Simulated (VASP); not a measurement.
A run of VASP 6.6.1:

File INCAR:

```
PREC = Accurate
ENCUT = 520
EDIFF = 1E-6
ISMEAR = 0
SIGMA = 0.1
LREAL = False
LASPH = True
NELM = 100
ALGO = Fast
ISIF = 2
LWAVE = False
LCHARG = False
GGA = PS
NBANDS = 30
```

Contents of KPOINTS:

```
Automatic mesh
0
Gamma
  14 14 14
```

The input POSCAR:

```
Cu3Au
1.0
    3.6705410437      0.0000000000      0.0000000000
    0.0000000000      3.6705410437      0.0000000000
    0.0000000000      0.0000000000      3.8242232506
Cu Au
3 1
Direct
    0.0000000000      0.5000000000      0.5000000000
    0.5000000000      0.5000000000      0.0000000000
    0.5000000000      0.0000000000      0.5000000000
    0.0000000000      0.0000000000      0.0000000000
```

Potentials or basis: VASP PAW PBE potentials, release 64 (Cu, Au).

The run is started by

```bash
$ cat potpaw_PBE.64/Cu/POTCAR potpaw_PBE.64/Au/POTCAR > POTCAR
$ mpirun -np 1 vasp_std > vasp.out
```

Hardware: 1 thread of Intel(R) Xeon(R) 6975P-C (Granite Rapids), on a shared host.

Q: How long does it take, and how much memory?

A: Wall time 3.7 min on 1 thread of Intel(R) Xeon(R) 6975P-C (Granite Rapids) (shared host), peak memory 0.46 GiB. Counts: scf iterations 20, k points 288.
